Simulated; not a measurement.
# Si under changes of volume

One of the cells (21.259 Å³/atom); the others are scaled copies at fixed shape and fractional positions:

```
Si
1.0
    -3.32544    3.32544    1.92239
     3.32544   -3.32544    1.92239
     3.32544    3.32544   -1.92239
Si
4
Direct
  0.82120 0.17880 0.00000
  0.17880 0.82120 0.00000
  0.82120 0.82120 0.64240
  0.17880 0.17880 0.35760
```

This isn't the form of Si at room conditions, which is diamond.

```yaml
Program: an electronic-structure code
Functional: LDA
Potentials_or_basis: built-in PAW
Cutoff: "420 eV (not typed: the program's choice for these potentials)"
k_mesh: 8 × 8 × 8
Occupations: fermi-dirac, width 0.05 eV
Spin: no spin polarisation
```

```tsv
volume (Å³/atom)	energy over the lowest point (meV/atom)	pressure (GPa)	gap on the mesh (eV)	largest force (eV/Å)
19.983	?	?	?	?
20.409	2.15	1.8	0.11	0.035
20.834	0.00	-0.1	0.15	0.004
21.259	2.65	-1.8	0.15	0.024
21.684	9.62	-3.4	0.15	0.051
22.109	20.45	-4.8	0.15	0.076
22.534	34.75	-6.0	0.14	0.099
```

Q: What does the run at 19.983 Å³/atom give?

A: Energy over the lowest point 9.61 meV/atom; pressure 3.9 GPa; gap on the mesh 0.04 eV; largest force 0.066 eV/Å.

Worked out: A Birch-Murnaghan fit of order 3 (a polynomial in V^(-2/3)) to the other rows has its minimum at 20.80 Å³/atom with B0 = V·E''(V) = 89 GPa and B' = 4.3 at fixed shape and positions, which overstates the stiffness. It gives 9.69 meV/atom at 19.983 Å³/atom, against the run's 9.61, and -dE/dV = 3.9 GPa, against 3.9.

Energies are extrapolated to zero smearing.

Caveats: the PAW data sets come from PBE, with cores solved anew for the run's functional, which leaves a small shift of forces and pressure.

A mesh can miss the band edges.

Time and hardware: 7 timed runs behind this (LDA single point; inputs of 4 atoms) took 3.1 to 4.6 s of wall time each (median 3.2 s), on 2 threads of Arm Neoverse N1. Launch command: `dft run input.yaml --threads 2 --pin off --max-ram 5632MiB --backend cpu --events-out ev --progress --plain --runs-dir out`. The hosts were shared, and the program was a development build.
